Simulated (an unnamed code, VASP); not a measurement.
## Two plane-wave programs on InGaAs2

```
In Ga As
1.0
     4.24811    0.08450    0.06549
     0.08450    4.24811   -0.06549
     0.09241   -0.09241    5.91433
In Ga As
1 1 2
Cartesian
  0.0316 -0.0608 2.9572
  2.2251 2.2251 0.0000
  2.1367 -0.0146 4.4630
  0.0778 2.0443 1.4514
```

Alike in both runs: task single point; functional PBE; k mesh 6 × 6 × 6; occupations gaussian, width 0.02 eV; no spin polarisation.

|  | VASP | unnamed code |
| --- | --- | --- |
| version | VASP 6.6.1 | unnamed code |
| potentials or method | VASP PAW PBE potentials, release 64 (In_d, Ga_d, As) | scalar-relativistic, plane waves, PAW |
| plane-wave cutoff (eV) | 520 | 420 |
| valence electrons in the cell | 36 | 56 |

|  | VASP | unnamed code | unnamed code less VASP |
| --- | --- | --- | --- |
| gap on the k mesh at the Fermi level (eV) | 0.29 | 0.29 | -0.001 |
| least direct gap on the mesh (eV) | 0.40 | 0.40 | -0.001 |
| pressure (GPa) | 0.6 | 0.5 | -0.09 |
| largest component of the traceless stress (GPa) | 1.14 | 1.14 | +0.001 |
| rms of the force components (eV/Å) | 0.526 | 0.527 | +0.0008 |

Atom by atom the forces differ by 0.001 eV/Å (rms over components). With one functional, cell and mesh, what is left measures potentials, basis and numerics. The two sets of potentials don't hold the same shells in valence.

Caveats: spin-orbit coupling is left out, which moves the levels of the heavy elements; forces of over 1 eV/Å show positions far from the minimum, so gaps and moduli don't describe the material at rest. A k mesh can miss the band edges.

How long it took:

|  | VASP | unnamed code |
| --- | --- | --- |
| wall time | not given | 44 s |
| run on | 1 core | 1 thread |
| processor | AMD EPYC 9R45 (Zen 5) | not recorded |
| launch command | `mpirun -np 1 vasp_std > vasp.out` | `dft run input.yaml --threads 1 --pin off --max-ram 1331MiB --backend cpu --events-out ev --progress --plain --runs-dir out` |

Each run was timed once on a shared host, so it is rough. A time includes anything else that the run computed. The unnamed code was a development build. These times show the scale of the cost.
